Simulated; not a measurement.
# InP (F-43m): a single-point run

The task is a single-point run on InP (F-43m). The structure is shown as the input types it.

The COD entry's cell or inner coordinates are ideal or old and differ from later refinements, so a difference from it is no clean test against experiment.

Method: DFT PBE, scalar-relativistic, plane waves, PAW.

## (1) The system as given

Symmetry: F-43m, No. 216, cubic system. Conventional cell: a = 5.861 Å, b = 5.861 Å, c = 5.861 Å, α = 90.00°, β = 90.00°, γ = 90.00°. Around In (site symmetry -43m) lie 4 P at 2.54 Å. P (site symmetry -43m) has 4 In at 2.54 Å in its first shell of neighbours.

As a file:

```xyz
2
Lattice="0.0000 2.9305 2.9305 2.9305 0.0000 2.9305 2.9305 2.9305 0.0000" Properties=species:S:1:pos:R:3 pbc="T T T"
In    0.0000    0.0000    0.0000
P     4.3958    4.3958    4.3958
```

## (2) Running it

input.yaml reads:

```yaml
crystal:
  lattice:
    - [0.0, 2.9305005221, 2.9305005221]
    - [2.9305005221, 0.0, 2.9305005221]
    - [2.9305005221, 2.9305005221, 0.0]
  atoms:
    - { symbol: In, position: [0.0, 0.0, 0.0] }
    - { symbol: P, position: [0.75, 0.75, 0.75] }
basis:
  ecutwfc: 420
  ecutrho_ratio: 4
kpoints:
  mp_grid: { grid: [8, 8, 8] }
hamiltonian:
  xc: pbe
scf:
  occupations: { method: gaussian, width: 0.05 }
  max_iter: 80
output:
  forces: true
  stress: true
magnetization:
  spin_polarized: true
  initial_magnetization: 15
```

On the command line:

```
> dft run input.yaml --threads 4 --pin off --max-ram 8192MiB --backend cpu --events-out ev --progress --plain --runs-dir out
```

Q: Will this input give a usable result? If not, why, and what should change?

The program finished normally, with warnings (seeded moment not kept). Its log warns: «the starting moments were not kept: the SCF closed with an absolute magnetisation of 4.4e-7 μB, where they sum to 15 μB in size (2 sites) ...»

In the input, magnetization.spin_polarized is true; magnetization.initial_magnetization is 15. A typed moment is only a start; here the run ends at the energy of the run without it (within 1 meV an atom), so the result stands.

No remedy is needed.

Of two timed runs behind this (inputs of 2 atoms), the shorter took 0.73 s of wall time and the longer 2.4 s, on 4 threads of Arm Neoverse V1. For example: PBE single point, 0.73 s. The hosts were shared, and the program was a development build.
